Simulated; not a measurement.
## LuBi$_{2}$ClO$_{4}$ single point

The input, for the program (plane waves, PAW):

```yaml
crystal:
  lattice:
    - [3.806614, 0.0, 0.0]
    - [0.0, 3.806614, 0.0]
    - [0.0, 0.0, 8.817579]
  atoms:
    - { symbol: Cl, position: [0.0, 0.0, 0.5] }
    - { symbol: Lu, position: [0.0, 0.0, 0.0] }
    - { symbol: O, position: [0.5, 0.0, 0.848] }
    - { symbol: O, position: [0.0, 0.5, 0.848] }
    - { symbol: O, position: [0.5, 0.0, 0.152] }
    - { symbol: O, position: [0.0, 0.5, 0.152] }
    - { symbol: Bi, position: [0.5, 0.5, 0.7193] }
    - { symbol: Bi, position: [0.5, 0.5, 0.2807] }
  symmetry: { tolerance: 0.0003 }
kpoints:
  mp_grid: { grid: [7, 7, 3], shift: [0, 0, 0] }
  band_path:
    path:
      - [0.0, 0.0, 0.0]
      - [0.0, 0.5, 0.0]
      - [0.5, 0.5, 0.0]
      - [0.0, 0.0, 0.0]
      - [0.0, 0.0, 0.5]
      - [0.0, 0.5, 0.5]
      - [0.5, 0.5, 0.5]
      - [0.0, 0.0, 0.5]
      - [0.0, 0.5, 0.0]
      - [0.0, 0.5, 0.5]
      - [0.5, 0.5, 0.0]
    npoints: 6
magnetization:
  spin_polarized: false
scf:
  occupations: { method: fermi_dirac }
  lower_state_search: "off"
  max_iter: 200
hamiltonian:
  pseudopotentials: { kind: paw }
  xc: pbe
basis:
  ecutwfc: 420
  fft_grid_basis: typed
output:
  forces: true
  stress: true
  eigenvalues: true
  bader: true
  populations: true
  elf: true
  write_potential: true
  volumetric_format: npy
  dos:
    e_range: [-12, 8]
    de: 0.05
    projected: { site_lists: { Bi: [Bi], Cl: [Cl], Lu: [Lu], O: [O] } }
checkpoint:
  read: saved_state
```

Run as

```sh
dft run input.yaml --threads 1 --pin off --max-ram 2560MiB --backend cpu --events-out ev --progress --plain --runs-dir out
```

The run starts from an earlier solution of this cell. 

Excerpt of what it printed:

```
Lu: projections on atomic orbitals take those of the free atom [Kr 4d10] 4f14 5s2 5p6 5d1 6s2, of charge +0.00 (hamiltonian.pseudopotentials.projection_atoms); the dataset's partial waves leave at most 5.1e-5 of an orbital's norm unspanned inside its sphere
Pseudopotentials: kind: paw
Pseudopotential: Cl, paw, valence charge 7, recommended cutoff 420 eV (normal), Cl.paw
Pseudopotential: Lu, paw, valence charge 25, recommended cutoff 420 eV (normal), Lu.paw
Pseudopotential: O, paw, valence charge 6, recommended cutoff 420 eV (normal), O.paw
Pseudopotential: Bi, paw, valence charge 15, recommended cutoff 420 eV (normal), Bi.paw
Functional definition: PBE
  exchange = pbe_x(kappa = kappa, mu = beta*pi^2/3)
  correlation = pbe_c(beta = beta)
Crystal: 8 atoms, lattice volume = 127.769 Å³
Basis set: ecut = 420 eV, 2477 PW (Γ), exchange–correlation on 54×54×120 points (8 copies of the dense FFT grid, shifted against one another)
Bands: 52, of which v1, the nominal top of the filled ones, is band 43 counted from 1 (42 counted from 0)
Symmetry: 16 space group operations
Space group: P4/mmm (ITA 123), of the structure as read, at distance tolerance 1.5e-3 Å
k-points: 20 of 147
Initial density: read from a saved state, or passed on in memory by an earlier SCF of this step, an earlier step, the calling program or the single point that the run made first
Functional: x = pbe(κ = 0.804, μ = 0.2195), c = pbe(β = 0.0667)
Free energy (F): -42880.6775 eV
Harris-Foulkes:  -42880.6775 eV  (|F-HF|=3.34e-7)
Internal energy: -42880.6774 eV  (E = F + TS)
E sigma→0 (E₀):  -42880.6774 eV
Entropy (-TS):    0.0000 eV (-0.010 meV/atom)
Fermi energy:    11.0606 eV
--- Stress (GPa, compression-positive) ---
        6.0627       0.0000       0.0000
        0.0000       6.0627       0.0000
        0.0000       0.0000       4.8523
  P = ⅓ Tr σ = 5.6592 GPa (56.592 kbar)
--- Löwdin populations: 8 sites ---
  site symbol       q [e]
     0     Cl      7.5037
     1     Lu     23.9489
     2      O      6.7467
     3      O      6.7467
     4      O      6.7467
     5      O      6.7467
     6     Bi     13.6322
     7     Bi     13.6322
  spilling = 0.0034 (of n_electrons = 86.0000)
```

Absolute energies hang on the potentials; compare differences alone.

Origin: a database entry at a rescaled volume.

Timing: the run behind this (8 atoms in its input) took 51 s on one thread (processor not recorded). The program was a development build.
